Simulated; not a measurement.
The cell is MgO2 (Pa-3) from a database structure; cell and atoms were relaxed with r2SCAN. It is cubic, Pa-3 (No. 205); conventional cell a = 4.834 Å, 9.41 Å³ an atom. Around Mg lie 6 O at 2.08 Å; around O lie 1 O at 1.49 Å and 3 Mg at 2.08 Å.

```cif
data_structure
_symmetry_space_group_name_H-M 'Pa-3'
_symmetry_Int_Tables_number 205
_cell_length_a 4.8340
_cell_length_b 4.8340
_cell_length_c 4.8340
_cell_angle_alpha 90.000
_cell_angle_beta 90.000
_cell_angle_gamma 90.000
_cell_volume 112.96
loop_
_atom_site_label
_atom_site_type_symbol
_atom_site_symmetry_multiplicity
_atom_site_Wyckoff_symbol
_atom_site_fract_x
_atom_site_fract_y
_atom_site_fract_z
_atom_site_occupancy
Mg1 Mg 4 a 0.00000 0.50000 0.50000 1
O1 O 8 c 0.41116 0.08884 0.91116 1
```

3 runs of a plane-wave code on this cell differ in the functional (and in the settings that go with it). Levels are in eV from each run's valence top; v1 is the last filled band, c1 the first empty one.

Run A, mean stress -1.4 GPa (compression positive):
```tsv
point	v4	v3	v2	v1	c1	c2
Γ	-0.50	-0.50	0.00	0.00	8.01	8.01
M	-0.51	-0.51	-0.51	-0.51	7.54	7.54
R	-0.59	-0.59	-0.59	-0.59	7.95	7.95
X	-0.73	-0.73	-0.12	-0.12	7.24	7.24
```

Run B, mean stress 0.0 GPa (compression positive):
```tsv
point	v4	v3	v2	v1	c1	c2
Γ	-0.49	-0.49	0.00	0.00	5.38	5.38
M	-0.49	-0.49	-0.49	-0.49	5.00	5.00
R	-0.55	-0.55	-0.55	-0.55	5.31	5.31
X	-0.70	-0.70	-0.13	-0.13	4.77	4.77
```

Run C, mean stress -1.3 GPa (compression positive):
```tsv
point	v4	v3	v2	v1	c1	c2
Γ	-0.50	-0.50	0.00	0.00	7.21	7.21
M	-0.51	-0.51	-0.51	-0.51	6.75	6.75
R	-0.58	-0.58	-0.58	-0.58	7.15	7.15
X	-0.73	-0.73	-0.12	-0.12	6.45	6.45
```

Task: Match the runs to r2SCAN, HSE06, PBE0.

Result: A is PBE0, B is r2SCAN, C is HSE06. In order of the gap: r2SCAN 4.69, HSE06 6.35, PBE0 7.14 eV. The stress vanishes for r2SCAN, which relaxed the cell.

Calculated for a static, non-magnetic cell.

The program warns that its thresholds are loose for a hybrid's stress.

The meshes of the hybrids are coarse, so their gaps aren't converged to the digits shown.

Wall times with 12 atoms in the input: r2SCAN single point, 2.2 s; PBE band structure, 2.3 s; r2SCAN relaxation, 5.5 s; PBE relaxation, 13 s; HSE06 single point, 39 s; PBE0 single point, 41 s. They ran on one NVIDIA H100 GPU, with 2 threads of AMD EPYC 7R13 (Zen 3). The times give a sense of scale, and aren't a controlled comparison. The hosts were shared, and the program was a development build.
